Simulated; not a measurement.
A run of the program is set up as follows.

File input.yaml:

```yaml
crystal:
  lattice:
    - [3.99, 0.0, 0.0]
    - [0.0, 3.99, 0.0]
    - [0.0, 0.0, 5.01]
  atoms:
    - { symbol: Pb, position: [0.5, 0.0, 0.76] }
    - { symbol: Pb, position: [0.0, 0.5, 0.24] }
    - { symbol: O, position: [0.5, 0.5, 0.0] }
    - { symbol: O, position: [0.0, 0.0, 0.0] }
kpoints:
  mp_grid: { grid: [7, 7, 6] }
scf:
  occupations: { method: fermi_dirac, width: 0.05 }
hamiltonian:
  xc: pbe
  pseudopotentials: { kind: all_electron, lapw: { basis_error: 0.002 } }
output: {}
phonons:
  method: fd
  supercell: [1, 1, 1]
```

Potentials or basis: all-electron LAPW, scalar-relativistic.

The run is started by

```sh
$ dft run input.yaml --threads 2 --pin off --max-ram 6144MiB --backend cpu --events-out ev --progress --plain --runs-dir out
```

(1) Estimate the highest phonon frequency at Γ, LO-TO splitting left out.

(2) Estimate the band gap on the k mesh.

(3) Predict the largest force.

## Answers

(1) 412 cm⁻¹.

(2) 1.41 eV, indirect (least direct gap 2.39 eV).

(3) 0.008 eV/Å.

Caveat: spin-orbit coupling is left out, which as a rule narrows the gap of such compounds by several tenths of an eV; an odd mesh through Γ misses points on the zone boundary, where band edges often lie.

The PBE phonon run behind this needed 6.3 min of wall time on 2 threads of Intel Xeon at 2.7 GHz, with a peak memory of 0.94 GiB. The host was shared with other jobs. The program was a development build.
